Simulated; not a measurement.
Runs of the program on LiPb. Symmetry: R-3m, No. 166, trigonal system. Conventional cell: a = 4.987 Å, b = 4.987 Å, c = 6.188 Å, α = 90.00°, β = 90.00°, γ = 120.00°. Pb (site symmetry -3m) has 8 Li at 3.06 to 3.09 Å as nearest neighbours. Li (site symmetry -3m) has 8 Pb at 3.06 to 3.09 Å as nearest neighbours.

| level | cell | target pressure (GPa) | gap on the mesh (eV) | pressure (GPa) | relaxed volume (Å³/atom) |
| --- | --- | --- | --- | --- | --- |
| RPBE | relaxed | - | none | 0.0 | 23.78 |
| PBE | relaxed | - | none | 0.0 | 22.84 |
| LDA | relaxed | - | none | 0.0 | (a) |
| PBE | relaxed to 5 GPa | 5 | none | 5.0 | - |
| PBE | relaxed to 2 GPa | 2 | none | 2.0 | - |

Alike in all rows: task relaxation of cell and atoms; potentials or basis built-in PAW; no spin polarisation; k mesh 8 × 8 × 8; cutoff (eV) 420; smearing fermi-dirac 0.05 eV.

Question: Estimate the missing entries.

Answer: (a) 20.73.

Caveats: the plane-wave basis is chosen anew once the cell has moved, so the energies of steps on either side of that aren't comparable; the PAW data sets come from PBE, with cores solved anew for the run's functional, which leaves a small shift of forces and pressure (some runs).

A k mesh can miss the band edges, and the runs leave out spin-orbit coupling on Pb.

A gap of «none» marks a metal or a gap under the smearing width.

Wall time of the runs with 2 atoms in the input: PBE cell relaxation (3 runs), 3.9 to 4 s each; LDA cell relaxation, 4.1 s; RPBE cell relaxation, 4.2 s. They ran on 2 threads of Intel Xeon 6975P-C (Granite Rapids). The times give a sense of scale, and aren't a controlled comparison. The hosts were shared, so the times are rough. The program was a development build.
